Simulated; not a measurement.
Runs of the program on MgNi3C. Symmetry: Pm-3m, No. 221, cubic system. Conventional cell: a = 3.809 Å, b = 3.809 Å, c = 3.809 Å, α = 90.00°, β = 90.00°, γ = 90.00°. Ni (site symmetry 4/mmm) is surrounded by 2 C at 1.90 Å. Mg (site symmetry m-3m) is surrounded by 12 Ni at 2.69 Å. C (site symmetry m-3m) has 6 Ni at 1.90 Å as nearest neighbours.

```csv
task,level,cell,cutoff (eV),points for each segment of the path,gap on the mesh (eV),pressure (GPa),moment (μB),relaxed volume (Å³/atom)
band structure,PBEsol,as given,420,14,none,-5.3,0.00,-
relaxation of cell and atoms,PBEsol,relaxed,420,-,-,0.0,0.00,10.74
relaxation of cell and atoms,LDA,relaxed,420,-,none,0.0,0.00,10.40
band structure,r2SCAN,as given,500,14,none,(b),(a),-
band structure,LDA,as given,420,14,none,-11.1,0.00,-
```

Alike in all rows: potentials or basis built-in PAW; spin collinear, ferromagnetic start; k mesh 7 × 7 × 7; smearing fermi-dirac 0.05 eV.

Problem. Estimate the missing entries.

Solution. (a) 0.32; (b) -3.7.

Caveats: the PAW data sets come from PBE, with cores solved anew for the run's functional, which leaves a small shift of forces and pressure; the starting moments weren't kept (some runs); the plane-wave basis is chosen anew once the cell has moved, so the energies of steps on either side of that aren't comparable (some runs); the magnetic or orbital state may not be the lowest (some runs).

A gap of «none» marks a metal or a gap under the smearing width.

Runs at the PBE level aren't shown here.

Wall times with 5 atoms in the input: LDA band structure, 9.8 s; PBEsol band structure, 11 s; PBEsol cell relaxation, 15 s; r2SCAN band structure, 16 s; LDA cell relaxation, 20 s. They ran on 2 threads of various AMD EPYC and Intel Xeon processors. Each time covers all that its run computed. The hosts were shared with other jobs. The program was a development build.
